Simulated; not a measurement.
Input and command of a plane-wave DFT calculation:

```yaml
crystal:
  lattice:
    - [3.7359456592, 0.0, 0.0]
    - [-1.8679728296, 3.235423848, 0.0]
    - [0.0, 0.0, 7.218061002]
  atoms:
    - { symbol: Zr, position: [0.0, 0.0, 0.0] }
    - { symbol: Se, position: [0.3333333333, 0.6666666667, 0.2300743069] }
    - { symbol: Se, position: [0.6666666667, 0.3333333333, 0.7699256931] }
    - { symbol: Na, position: [0.0, 0.0, 0.5] }
basis:
  ecutwfc: 420
kpoints:
  mp_grid: { grid: [12, 12, 6] }
hamiltonian:
  xc: pbe
  dispersion: d3bj
scf:
  occupations: { method: gaussian, width: 0.1 }
output:
  forces: true
  stress: true
  eigenvalues: true
relax:
  adjacent_minimum: "off"
  f_tol: 0.025
  max_steps: 70
  cell: { stress_tol: 0.12 }
```

```bash
dft run input.yaml --threads 2 --pin off --max-ram 5120MiB --backend cpu --events-out ev --progress --plain --runs-dir out
```

Processor: Arm Neoverse V2, 2 threads, on a host shared with other jobs.

Problem. Estimate time, memory and problem size.

Solution. About 16 s on 2 threads of Arm Neoverse V2, with other jobs on the host, peak memory 0.54 GiB. It solves 32 bands at 100 k points (the mesh reduced by the symmetry that the task leaves, which can be less than the crystal's) with about 1729 plane waves (on the last cell), in 16 SCF iterations over 3 ionic steps.